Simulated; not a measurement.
# HfPd (Pm-3m): notebook

The runs below take HfPd through single point, relaxation of cell and atoms, with PBE, PBE+D3(BJ).

Everything below comes from runs of the program. Logs are shortened: lines on timing, memory, paths and dates and some standing lists are left out, and cuts for length are marked.

**1. Starting point**

It takes space group Pm-3m (No. 221, cubic). The conventional cell has a = 3.306 Å, b = 3.306 Å, c = 3.306 Å, α = 90.00°, β = 90.00°, γ = 90.00°. Around Hf (site symmetry m-3m) lie 8 Pd at 2.86 Å. Around Pd (site symmetry m-3m) lie 8 Hf at 2.86 Å.

The cell comes from a database or a generator and needn't be the stable form of this composition.

**2. Single point, PBE**

input.yaml reads:

```yaml
crystal:
  lattice:
    - [3.30558441, 0.0, 0.0]
    - [0.0, 3.30558441, 0.0]
    - [0.0, 0.0, 3.30558441]
  atoms:
    - { symbol: Hf, position: [0.0, 0.0, 0.0] }
    - { symbol: Pd, position: [0.5, 0.5, 0.5] }
hamiltonian:
  xc: pbe
  pseudopotentials: { kind: paw }
kpoints:
  mp_grid: { grid: [8, 8, 8] }
scf:
  occupations: { method: gaussian, width: 0.025 }
output:
  forces: true
  stress: true
  eigenvalues: true
```

Potentials or basis: built-in PAW.

Launch:

```
$ dft run input.yaml --threads 2 --pin off --max-ram 5632MiB --backend cpu --events-out ev --progress --plain --runs-dir out
```

The log of the run:

```text
Warning: RAYON_NUM_THREADS=2 ignored (pool sized by the plan → 2); use --threads N
Engine: dft, aarch64-unknown-linux-gnu
Pseudopotentials: kind: paw
Pseudopotential: Hf, paw, valence charge 26, recommended cutoff 420 eV (normal), Hf.paw
Pseudopotential: Pd, paw, valence charge 18, recommended cutoff 420 eV (normal), Pd.paw
Functional definition: PBE
  parameter kappa = 0.804
  parameter beta = 0.06672455060314922
  exchange = pbe_x(kappa = kappa, mu = beta*pi^2/3)
  correlation = pbe_c(beta = beta)
Crystal: 2 atoms, lattice volume = 36.120 Å³
Basis set: ecut = 420 eV, 739 PW (Γ), exchange–correlation on 48×48×48 points (8 copies of the dense FFT grid, shifted against one another)
Bands: 27, of which v1, the nominal top of the filled ones, is band 22 counted from 1 (21 counted from 0)
Symmetry: 48 space group operations
Space group: Pm-3m (ITA 221), of the structure as read, at distance tolerance 3.3e-5 Å
k-points: 35 of 512
Non-local potential: Hf, projectors of the file, l = 0: 3, l = 1: 2, l = 2: 2, l = 3: 3
Non-local potential: Pd, projectors of the file, l = 0: 2, l = 1: 2, l = 2: 2, l = 3: 1
PAW form: soft (Blöchl's): semilocal exchange-correlation on the pseudo side does not see the compensation charge
PAW one-centre angular grid: Hf, 590 points (default); XC on 64 Gauss nodes
PAW one-centre angular grid: Pd, 590 points (default); XC on 64 Gauss nodes
Initial density: superposition of atomic densities (neutral atoms: chi_scale 0, normalization atom), corrected by the library's trained network
Initial wavefunctions: pseudopotential atomic-orbital guess
Functional: x = pbe(κ = 0.804, μ = 0.2195149727645171), c = pbe(β = 0.06672455060314922)
SCF iter   1: F=—  HF=-22695.420801 eV  |F-HF|=—  |Δ(HF+E_count)|=         —  Δρ=3.18e-3  dr2=6.63e-3  ethr=1.77e-3  ⟨swp⟩=5.9  Hψ=3693  notcnv=0
preconditioner: auto → Kerker (q_TF=auto, 2.820 Å⁻¹)  [metal: Δε(μ)=0.028 eV  Ē_g=15.114 eV  σ=0.025 eV  W_gap=0.50  n_scr=18 (ndim 8)  ℏωp=36.0 eV  f_vac=0.000  D(μ)=1.49/eV (n_scr^D=18)]
SCF iter   2: F=—  HF=-22695.420283 eV  |F-HF|=—  |Δ(HF+E_count)|=   5.18e-4  Δρ=1.33e-3  dr2=5.23e-4  ethr=1.51e-5  ⟨swp⟩=2.1  Hψ=1455  notcnv=0  defer=3
preconditioner: auto → Resta (q_TF=auto, 2.820 Å⁻¹)  ε∞=6.7  [insulator: Δε(μ)=0.039 eV  Ē_g=15.120 eV  σ=0.025 eV  W_gap=0.63  n_scr=18 (ndim 8)  ℏωp=36.0 eV  f_vac=0.000  D(μ)=1.46/eV (n_scr^D=18)  ε∞_Penn≈6.7]
SCF iter   3: F=—  HF=-22695.420214 eV  |F-HF|=—  |Δ(HF+E_count)|=   6.96e-5  Δρ=6.43e-4  dr2=1.83e-4  ethr=1.19e-6  ⟨swp⟩=2.1  Hψ=1517  notcnv=0  defer=3
SCF iter   4: F=—  HF=-22695.420199 eV  |F-HF|=—  |Δ(HF+E_count)|=   1.44e-5  Δρ=1.88e-4  dr2=6.06e-6  ethr=4.16e-7  ⟨swp⟩=2.0  Hψ=1635  notcnv=0  defer=3
SCF iter   5: F=—  HF=-22695.420217 eV  |F-HF|=—  |Δ(HF+E_count)|=   1.80e-5  Δρ=6.41e-5  dr2=6.86e-7  ethr=1.38e-8  ⟨swp⟩=2.5  Hψ=1526  notcnv=0  defer=3
SCF iter   6: F=-22695.420217 eV  HF=-22695.420217 eV  |F-HF|=5.78e-8  |Δ(HF+E_count)|=   1.94e-7  Δρ=1.65e-5  dr2=7.46e-8  ethr=2.27e-10  ⟨swp⟩=6.8  Hψ=4188  notcnv=0
SCF 1 converged in 6 iterations: F = -22695.420217 eV  dr2 = 7.46e-8
SCF converged after 6 iterations
Free energy (F): -22695.420217 eV
Harris-Foulkes:  -22695.420217 eV  (|F-HF|=5.78e-8)
Internal energy: -22695.419783 eV  (E = F + TS)
E sigma→0 (E₀):  -22695.420000 eV
Entropy (-TS):   -0.000434 eV (-0.217 meV/atom)
Fermi energy:    20.992894 eV
--- Per-component energies (eV) ---
  E_band       = -81.598525
  E_kinetic    = 937.699073
  E_local      = -6679.500713  (includes V_loc(G=0)·N_el)
  E_nonlocal   = -1029.400440
  E_hartree    = 3037.504741
  E_xc         = -469.945831
  E_vxc        = -479.366193  (∫ρ·V_xc dr)
  E_paw        = -10677.027698  (= ΣΔE_a)
  E_vpaw       = 1093.968823  (= ΣTr[D̂ρ^β])
  E_aug_tail   = 0.000170  (compensation charges beyond the density's cutoff)
  E_ewald      = -7814.749086
  E_smearing   = -0.000434  (= −TS)
  E_closure    = 0.000000  (closes the sum)
  Σ components = -22695.420217   (vs F -22695.420217, Δ=0.00e0)
--- Forces (eV/Å), atoms counted from 1 ---
  atom   1  Hf    -0.00000000     0.00000000     0.00000000
  atom   2  Pd     0.00000000    -0.00000000    -0.00000000
  max |Σ_I F_I| component: 9.47e-30 eV/Å
--- Stress (GPa, compression-positive) ---
        3.928345       0.000000       0.000000
        0.000000       3.928345       0.000000
        0.000000       0.000000       3.928345
  P = ⅓ Tr σ = 3.9283 GPa (39.283 kbar)
--- Band table (eV; the first three rows and the last of 35) ---
  k-point 0: bands = ["-64.0188", "-41.4249", "-29.7267", "-29.7267", "-29.7267", "-9.9415", "-9.9415", "-9.9415", "8.6319", "8.6319", "8.6319", "8.6369", "8.6369", "8.6369", "8.6552", "13.1122", "15.8664", "15.8664", "17.8828", "17.8828", "17.8828", "21.8797", "21.8797", "25.5937", "25.5937", "25.5937", "28.4042"]
  k-point 1: bands = ["-64.0186", "-41.4234", "-29.7303", "-29.7263", "-29.7263", "-9.9863", "-9.9389", "-9.9389", "8.6295", "8.6320", "8.6329", "8.6329", "8.6382", "8.6382", "8.6535", "13.4166", "15.9842", "16.0419", "17.8547", "17.8547", "17.9331", "21.6642", "21.9378", "24.6726", "24.6726", "25.4779", "27.4489"]
  k-point 2: bands = ["-64.0182", "-41.4196", "-29.7391", "-29.7253", "-29.7253", "-10.0931", "-9.9328", "-9.9328", "8.6207", "8.6239", "8.6326", "8.6326", "8.6443", "8.6443", "8.6495", "14.2685", "16.3057", "16.4609", "17.7942", "17.7942", "18.0595", "21.1111", "21.7838", "23.3950", "23.3950", "25.1968", "26.1555"]
  k-point 34: bands = ["-64.0150", "-41.3910", "-29.7486", "-29.7486", "-29.7486", "-10.1750", "-10.1750", "-10.1750", "8.6235", "8.6235", "8.6235", "8.6337", "8.6528", "8.6528", "8.6528", "16.9644", "16.9644", "16.9644", "18.9438", "18.9438", "18.9846", "18.9846", "18.9846", "26.0057", "26.5773", "26.5773", "28.8363"]
```

Wall time 1.1 s (2 threads of Arm Neoverse V1, shared host); peak memory 0.32 GiB.

What came out:

```
Free energy            : -22695.4202 eV
Pressure               : 3.9 GPa
Band gap on the k mesh : none (metal or under the smearing width)
```

Levels at points of the mesh, in eV from the Fermi level:
```
              k point  band 19  band 20  band 21  band 22  band 23  band 24  band 25  band 26
   (0.00, 0.00, 0.00)    -3.11    -3.11    -3.11     0.89     0.89     4.60     4.60     4.60
  (0.00, 0.00, -0.50)    -3.26    -3.26    -2.74    -0.83    -0.81     1.21     1.21     3.80
 (0.00, -0.50, -0.50)    -4.02    -2.09    -0.98     0.60     0.60     1.47     4.04     4.04
(-0.50, -0.50, -0.50)    -2.05    -2.05    -2.01    -2.01    -2.01     5.01     5.58     5.58
```

Spin-orbit coupling is left out, which matters for the levels of Hf.

**3. Single point, PBE**

input.yaml, as its differences from that of step 2:

```diff
@@ -14,3 +14,3 @@
 scf:
-  occupations: { method: gaussian, width: 0.025 }
+  occupations: { method: gaussian, width: 0.026 }
 output:
```

Potentials or basis: built-in PAW.

Launch:

```
$ dft run input.yaml --threads 2 --pin off --max-ram 5632MiB --backend cpu --events-out ev --progress --plain --runs-dir out
```

Wall time 1.1 s (2 threads of Arm Neoverse V1, shared host); peak memory 0.32 GiB.

Results (log left out):

```yaml
Free_energy: -22695.4202 eV
Pressure: 3.9 GPa
Band_gap_on_the_k_mesh: none (metal or under the smearing width)
```

Levels at points of the mesh, in eV from the Fermi level:
| k point | band 20 | band 21 | band 22 | band 23 | band 24 | band 25 |
| --- | --- | --- | --- | --- | --- | --- |
| (0.00, 0.00, 0.00) | -3.11 | -3.11 | 0.89 | 0.89 | 4.60 | 4.60 |
| (0.00, 0.00, -0.50) | -3.27 | -2.74 | -0.83 | -0.81 | 1.21 | 1.21 |
| (0.00, -0.50, -0.50) | -2.09 | -0.98 | 0.60 | 0.60 | 1.47 | 4.04 |
| (-0.50, -0.50, -0.50) | -2.05 | -2.01 | -2.01 | -2.01 | 5.01 | 5.58 |

Spin-orbit coupling is left out, which matters for the levels of Hf.

**4. Relaxation of cell and atoms, PBE+D3(BJ)**

input.yaml, as its differences from that of step 3:

```diff
@@ -11,2 +11,3 @@
   pseudopotentials: { kind: paw }
+  dispersion: d3bj
 kpoints:
@@ -14,3 +15,3 @@
 scf:
-  occupations: { method: gaussian, width: 0.026 }
+  occupations: { method: fermi_dirac, width: 0.05 }
 output:
@@ -18,2 +19,9 @@
   stress: true
-  eigenvalues: true
+  write_density: true
+  write_potential: true
+  elf: true
+  volumetric_format: npy
+relax:
+  f_tol: 0.01
+  max_steps: 40
+  cell: { stress_tol: 0.05 }
```

Launch:

```
$ dft run input.yaml --threads 2 --pin off --max-ram 5632MiB --backend cpu --events-out ev --progress --plain --runs-dir out
```

Wall time 4.9 s (2 threads of Arm Neoverse V1, shared host); peak memory 0.34 GiB.

It converged, with:

| Item | Value |
| --- | --- |
| Free energy | -22696.5325 eV |
| Relaxed volume | 17.92 Å³/atom |
| Relaxed cell | a = 3.297 Å, b = 3.297 Å, c = 3.297 Å, α = 90.00°, β = 90.00°, γ = 90.00° |
| Space group after relaxing (to 0.05 Å) | Pm-3m (No. 221) |
| Energy gained by relaxing | 0.6 meV/atom |
| Ionic steps | 3 |
| Pressure after relaxing | 0.0 GPa |
| Band gap on the k mesh | none (metal or under the smearing width) |

Step by step:
| step | energy change (eV) | largest force (eV/Å) | volume (Å³) |
| --- | --- | --- | --- |
| 1 | 0.0000 | 0.0000 | 36.12 |
| 2 | -0.0013 | 0.0000 | 35.84 |
| 3 | -0.0012 | 0.0000 | 35.84 |

Final structure:
```
CELL_PARAMETERS angstrom
3.29700 0.00000 0.00000
0.00000 3.29700 0.00000
0.00000 0.00000 3.29700
ATOMIC_POSITIONS crystal
Hf 0.00000 0.00000 0.00000
Pd 0.50000 0.50000 0.50000
```

Levels at points of the mesh, in eV from the Fermi level:
```
              k point  band 19  band 20  band 21  band 22  band 23  band 24  band 25  band 26
   (0.00, 0.00, 0.00)    -3.19    -3.19    -3.19     0.85     0.85     4.60     4.60     4.60
  (0.00, 0.00, -0.50)    -3.34    -3.34    -2.82    -0.88    -0.87     1.17     1.17     3.79
 (0.00, -0.50, -0.50)    -4.11    -2.16    -1.03     0.57     0.57     1.44     4.03     4.03
(-0.50, -0.50, -0.50)    -2.12    -2.12    -2.08    -2.08    -2.08     5.01     5.60     5.60
```

Caveat: the plane-wave basis is chosen anew once the cell has moved, so the energies of steps on either side of that aren't comparable; pairwise dispersion overbinds metals, which lowers pressure and volume. Spin-orbit coupling is left out, which matters for the levels of Hf.

**5. Overview**

| task | level | cell | smearing | gap on the mesh (eV) | pressure (GPa) |
| --- | --- | --- | --- | --- | --- |
| single point | PBE | as given | gaussian 0.025 eV | none | 3.9 |
| single point | PBE | as given | gaussian 0.026 eV | none | 3.9 |
| relaxation of cell and atoms | PBE+D3(BJ) | relaxed | fermi-dirac 0.05 eV | none | 0.0 |

Alike in all rows: potentials or basis built-in PAW; no spin polarisation; k mesh 8 × 8 × 8; cutoff (eV) 420.

Caveats: the plane-wave basis is chosen anew once the cell has moved, so the energies of steps on either side of that aren't comparable (some runs); pairwise dispersion overbinds metals, which lowers pressure and volume (some runs).

Absolute energies hang on the potentials; compare differences alone.
